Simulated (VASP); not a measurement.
# FeO, surface energy: which settings are enough?

FeO, slab, 20 atoms in the cell. PBE; PAW potentials Fe, O (PBE set). VASP 6.6.1.

Wanted: surface energy, atoms not relaxed within 0.02 J/m²; face levels within 0.04 eV.

Crystal: FeO, Fm-3m; Face: (1 0 0); Starting cell: bulk cell relaxed first with the same functional.

Face levels: vacuum level at each face, counted from the Fermi level.

The series start from vacuum (Å): 12; k spacing (1/Å): 0.25; Smearing SIGMA (eV): 0.1; Cutoff ENCUT (eV): 525; SCF threshold EDIFF (eV): 1e-6; PREC: Accurate; LREAL: .FALSE.; ALGO: Normal; atomic planes: 4. Each series keeps the choices made before it, and each single choice may use up half of a tolerance. Times cover all steps of a run.

## Vacuum (Å)

| Vacuum (Å) | Surface energy, atoms not relaxed (J/m²) | Face levels, largest deviation (eV) | Time (s) |
|---|---|---|---|
| 5 | 0.671 | 0.139 | 86 |
| 7 | 0.681 | 0.082 | 92 |
| 9 | 0.682 | 0.021 | 107 |
| 12 | 0.682 | 0.000 | 166 |
| 15 | 0.682 | 0.001 | 174 |
| 20 (reference) | 0.681 | 0.000 | 225 |

Chosen: 12, the loosest value from which every tighter one stays within half of the tolerance.

## k spacing (1/Å)

| k spacing (1/Å) | Surface energy, atoms not relaxed (J/m²) | Face levels, largest deviation (eV) | Time (s) |
|---|---|---|---|
| 0.6 | 0.668 | 0.091 | 37 |
| 0.45 | 0.691 | 0.033 | 66 |
| 0.35 | 0.679 | 0.022 | 102 |
| 0.25 | 0.682 | 0.013 | 166 |
| 0.2 | 0.682 | 0.007 | 198 |
| 0.15 | 0.683 | 0.003 | 244 |
| 0.12 (reference) | 0.683 | 0.000 | 386 |

Chosen: 0.25.

## Smearing SIGMA (eV)

| Smearing SIGMA (eV) | Surface energy, atoms not relaxed (J/m²) | Face levels, largest deviation (eV) | Time (s) |
|---|---|---|---|
| 0.4 | 0.683 | 0.054 | 127 |
| 0.3 | 0.685 | 0.047 | 138 |
| 0.2 | 0.684 | 0.025 | 156 |
| 0.1 | 0.682 | 0.012 | 166 |
| 0.05 (reference) | 0.682 | 0.000 | 158 |

Chosen: 0.1.

These runs use the 9 × 9 × 1 mesh, and narrower widths need denser meshes.

## Cutoff ENCUT (eV)

| Cutoff ENCUT (eV) | Surface energy, atoms not relaxed (J/m²) | Face levels, largest deviation (eV) |
|---|---|---|
| 320 | 0.709 | 0.012 |
| 400 | 0.684 | 0.001 |
| 460 | 0.682 | 0.000 |
| 525 | 0.682 | 0.000 |
| 600 | 0.682 | 0.000 |
| 725 (reference) | 0.683 | 0.000 |

Chosen: 400.

## SCF threshold EDIFF (eV)

| SCF threshold EDIFF (eV) | Surface energy, atoms not relaxed (J/m²) | Face levels, largest deviation (eV) |
|---|---|---|
| 0.001 | 0.693 | 0.038 |
| 0.0001 | 0.684 | 0.006 |
| 1e-5 | 0.684 | 0.000 |
| 1e-6 | 0.684 | 0.002 |
| 1e-7 (reference) | 0.684 | 0.000 |

Chosen: 0.0001.

## PREC

| PREC | Surface energy, atoms not relaxed (J/m²) | Face levels, largest deviation (eV) | Time (s) |
|---|---|---|---|
| Accurate | 0.684 | 0.000 | 81 |
| Normal | 0.692 | 0.029 | 33 |

Chosen: Accurate; no other choice that stays within half of the tolerance saves 30 % of the time.

## LREAL

| LREAL | Surface energy, atoms not relaxed (J/m²) | Face levels, largest deviation (eV) | Time (s) |
|---|---|---|---|
| .FALSE. | 0.684 | 0.000 | 81 |
| Auto | 0.684 | 0.000 | 99 |

Chosen: .FALSE..

## ALGO

| ALGO | Surface energy, atoms not relaxed (J/m²) | Face levels, largest deviation (eV) | Time (s) |
|---|---|---|---|
| Normal | 0.684 | 0.000 | 81 |
| Fast | 0.684 | 0.007 | 71 |
| All | 0.684 | 0.011 | 88 |

Chosen: Fast; it saves 9.3 s of 81.

## Atomic planes

| Atomic planes | Surface energy, atoms not relaxed (J/m²) | Face levels, largest deviation (eV) |
|---|---|---|
| 2 | 0.655 | 0.192 |
| 4 | 0.684 | 0.062 |
| 5 | 0.693 | 0.040 |
| 6 | 0.690 | 0.028 |
| 8 | 0.686 | 0.022 |
| 10 (reference) | 0.688 | 0.000 |

Chosen: 10; the next looser run is off by more than half of the tolerance, so convergence isn't shown beyond this value.

A joint check of all choices isn't shown.

## The input

INCAR.step1:
```
SYSTEM = FeO
PREC = Accurate
ENCUT = 400
EDIFF = 1E-4
ISMEAR = 1
SIGMA = 0.1
LREAL = .FALSE.
LASPH = .TRUE.
ALGO = Fast
NELM = 120
LWAVE = .FALSE.
LCHARG = .FALSE.
GGA = PE
KPAR = 8
ISPIN = 2
MAGMOM = 3 0
LMAXMIX = 4
LORBIT = 11
```

INCAR.step2, as INCAR.step1 but for:
```
- MAGMOM = 3 0
+ MAGMOM = 3 3 3 3 3 3 3 3 3 3 0 0 0 0 0 0 0 0 0 0
+ LVHAR = .TRUE.
+ LVACPOTAV = .TRUE.
+ LDIPOL = .TRUE.
+ IDIPOL = 3
+ DIPOL = 0.5 0.5 0.5
```

KPOINTS.step1:
```
Automatic mesh
0
Gamma
  9 9 25
  0 0 0
```

KPOINTS.step2:
```
Automatic mesh
0
Gamma
  9 9 1
  0 0 0
```

POSCAR.step1:
```
FeO
1.0
    3.0458047037      0.0000000000      0.0000000000
    0.0000000000      3.0458047037      0.0000000000
    1.5229023519      1.5229023519      2.1537091602
Fe O
1 1
Direct
    0.0000000000      0.0000000000      0.0000000000
    0.5000000000      0.5000000000      0.0000000000
```

POSCAR.step2:
```
FeO
1.0
    3.0458047037      0.0000000000      0.0000000000
    0.0000000000      3.0458047037      0.0000000000
    0.0000000000      0.0000000000     31.3833824445
Fe O
10 10
Direct
    0.2500000000      0.2500000000      0.1911839812
    0.7500000000      0.7500000000      0.2598097632
    0.2500000000      0.2500000000      0.3284355452
    0.7500000001      0.7500000001      0.3970613270
    0.2500000001      0.2500000001      0.4656871090
    0.7500000001      0.7500000001      0.5343128910
    0.2500000001      0.2500000001      0.6029386730
    0.7500000001      0.7500000001      0.6715644548
    0.2500000001      0.2500000001      0.7401902368
    0.7500000002      0.7500000002      0.8088160188
    0.7500000000      0.7500000000      0.1911839812
    0.2500000000      0.2500000000      0.2598097632
    0.7500000000      0.7500000000      0.3284355452
    0.2500000001      0.2500000001      0.3970613270
    0.7500000001      0.7500000001      0.4656871090
    0.2500000001      0.2500000001      0.5343128910
    0.7500000001      0.7500000001      0.6029386730
    0.2500000001      0.2500000001      0.6715644548
    0.7500000001      0.7500000001      0.7401902368
    0.2500000002      0.2500000002      0.8088160188
```

Commands (each step's output is kept before the next begins):
```
cat potpaw_PBE.64/Fe/POTCAR potpaw_PBE.64/O/POTCAR > POTCAR
cp INCAR.step1 INCAR
cp KPOINTS.step1 KPOINTS
cp POSCAR.step1 POSCAR
mpirun -np 8 vasp_std > vasp.out
rm WAVECAR CHG
cp INCAR.step2 INCAR
cp KPOINTS.step2 KPOINTS
cp POSCAR.step2 POSCAR
mpirun -np 8 vasp_std > vasp.out
```

Limits: The atoms keep their starting positions, so the number serves for convergence, not as the relaxed result; the moments start parallel, and no other order was tried.

The chosen input took VASP 6.6.1 565 s on 8 cores (Intel Xeon Platinum 8488C (Sapphire Rapids)), a shared host.
